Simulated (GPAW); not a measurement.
TiRu in GPAW: the effect of dispersion correction

Crystal: TiRu.

```
Ru Ti
1.0
     3.06700    0.00000    0.00000
     0.00000    3.06700    0.00000
     0.00000    0.00000    3.06700
Ru Ti
1 1
Direct
  0.00000 0.00000 0.00000
  0.50000 0.50000 0.50000
```

Alike in all runs:

```yaml
Program: GPAW 26.7.0
Task: phonons
Functional: PBE
Potentials_or_basis: GPAW PAW data sets (gpaw-data 1.2.1)
Cutoff: 510 eV
Basis: pw
k_mesh: 9 × 9 × 9
Occupations: fermi-dirac, width 0.05 eV
Spin: no spin polarisation
```

Each run relaxes the cell or the atoms first.

```csv
dispersion correction,dispersion,relaxed volume (Å³/atom),highest phonon frequency (cm⁻¹)
none,-,14.62,215
D3,D3,14.09,227
D3(BJ),D3(BJ),14.14,232
D4,D4,14.37,224
D3(BJ)-ATM,D3(BJ)+ATM,?,?
D3(op),D3(op),14.28,224
```

Question: What does the run with dispersion correction D3(BJ)-ATM give?

Answer: Relaxed volume 14.26 Å³/atom; highest phonon frequency 228 cm⁻¹.

Caveats: the cutoff is short for stress and forces, so pressures can be off by a GPa or more; pairwise dispersion overbinds metals, which lowers pressure and volume (some runs).

Timing: 6 timed runs behind this took 88 s to 1.8 min of wall time each (median 93 s), on one thread of Arm Neoverse V2. Among them: PBE+D4 phonon run, 90 s; PBE+D3(BJ) phonon run, 97 s; PBE+D3 phonon run, 98 s; PBE phonon run, 1.8 min. This isn't a like-for-like benchmark. The hosts were shared with other jobs, which can slow a run.
